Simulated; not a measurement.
# Al2O3 (R3m): equation of state

How stiff is Al2O3 in PBE, and what volume does it want? The cell is scaled to several volumes.

All numbers are computed with an electronic-structure code; they aren't measurements. Logs are shortened: lines on timing, memory, paths and dates and some standing lists are left out, and cuts for length are marked.

### 1 Starting point

The structure is trigonal, space group R3m (No. 160). Conventional cell: a = 3.002 Å, b = 3.002 Å, c = 17.300 Å, α = 90.00°, β = 90.00°, γ = 120.00°. Al (site symmetry 3m) has 5 O at 1.73 to 1.96 Å as nearest neighbours. Al (site symmetry 3m) is surrounded by 6 O at 1.96 to 1.98 Å. O (site symmetry 3m) has 4 Al at 1.96 Å as nearest neighbours. O (site symmetry 3m) is surrounded by 4 Al at 1.92 to 1.98 Å. Around O (site symmetry 3m) lie 3 Al at 1.73 Å.

Measurements of this composition are mostly on another form, of space group No. 167.

### 2 Equation of state, PBE

Potentials or basis: all-electron LAPW, scalar-relativistic.

This step only gathers the single runs of the series.

Results:

```
Equilibrium volume                        : 9.31 Å³/atom
Bulk modulus at fixed shape and positions : 213 GPa
Pressure derivative of the bulk modulus   : 4.0
```

Energy against volume, from the lowest point:
| volume (Å³/atom) | energy (meV/atom) |
| --- | --- |
| 8.460 | 60.42 |
| 8.640 | 36.18 |
| 8.820 | 18.62 |
| 9.000 | 7.10 |
| 9.180 | 1.07 |
| 9.360 | 0.00 |
| 9.539 | 3.45 |

Caveat: the cell was scaled at fixed shape and fractional positions, which overstates the stiffness of a crystal with free parameters, most of all of layers and chains.

The PBE equation of state behind this (5 atoms in its input) took 5.4 min (wall time) on 4 threads of Arm Neoverse V1. The host was shared, so the time is rough. The program was a development build.
